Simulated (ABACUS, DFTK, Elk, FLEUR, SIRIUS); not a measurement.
**SrO: energy against volume and a worked fit**

The structure is cubic, space group Fm-3m (No. 225). Conventional cell: a = 5.133 Å, b = 5.133 Å, c = 5.133 Å, α = 90.00°, β = 90.00°, γ = 90.00°. Around Sr (site symmetry m-3m) lie 6 O at 2.57 Å. O (site symmetry m-3m) has 6 Sr at 2.57 Å as nearest neighbours.

The cell was scaled at fixed shape and fractions and run with SIRIUS, all-electron FP-LAPW, apw+lo standard; PBEsol, k mesh 9 × 9 × 9 on the cell of 2 atoms, fermi-dirac occupations of 0.05 eV, no spin polarisation, no spin-orbit coupling. Energies are those that the program minimises, any entropy of the smearing included.

| V (Å³/atom) | energy over the lowest row (meV/atom) |
| --- | --- |
| 15.8873 | 15.888 |
| 16.2253 | 5.836 |
| 16.5634 | 0.911 |
| 16.9014 | 0.000 |
| 17.2394 | 3.075 |
| 17.5774 | ? |
| 17.9155 | 19.358 |

Question: Fit the third-order Birch-Murnaghan form, give V0, B0 and B′, and predict the energy left open.

Answer: With y = (V0/V)^(2/3), E = E0 + (9 V0 B0/16) [(y - 1)³ B′ + (y - 1)² (6 - 4y)]. Least squares through the rows shown give V0 = 16.7972 Å³/atom, E0 = -0.172 meV, B0 = 94.33 GPa (1 eV/Å³ = 160.218 GPa) and B′ = 4.38, with a largest miss of 0.101 meV, so B0 and B′ are loose. At V = 17.5774 the form with these constants gives 9.662 meV; the run gave 9.581 meV an atom. Other set-ups at this level, from all their volumes (Å³/atom, GPa): ABACUS, PseudoDojo NC SR 0.4.1 PBEsol standard, plane waves: V0 16.768, B0 94.05; DFTK, PseudoDojo SR PBEsol 0.4.1 standard (PBEsol): V0 16.769, B0 94.04; Elk, all-electron APW+lo, large basis: V0 16.795, B0 93.65; FLEUR, all-electron, FLAPW: V0 16.800, B0 93.83.

Wall time with 2 atoms in the input: PBEsol single point in Elk, 1.9 min on 4 threads, on Intel Xeon 6975P-C (Granite Rapids) or Intel Xeon Platinum 8259CL (Skylake/Cascade Lake). The hosts were shared with other jobs, which can slow a run.
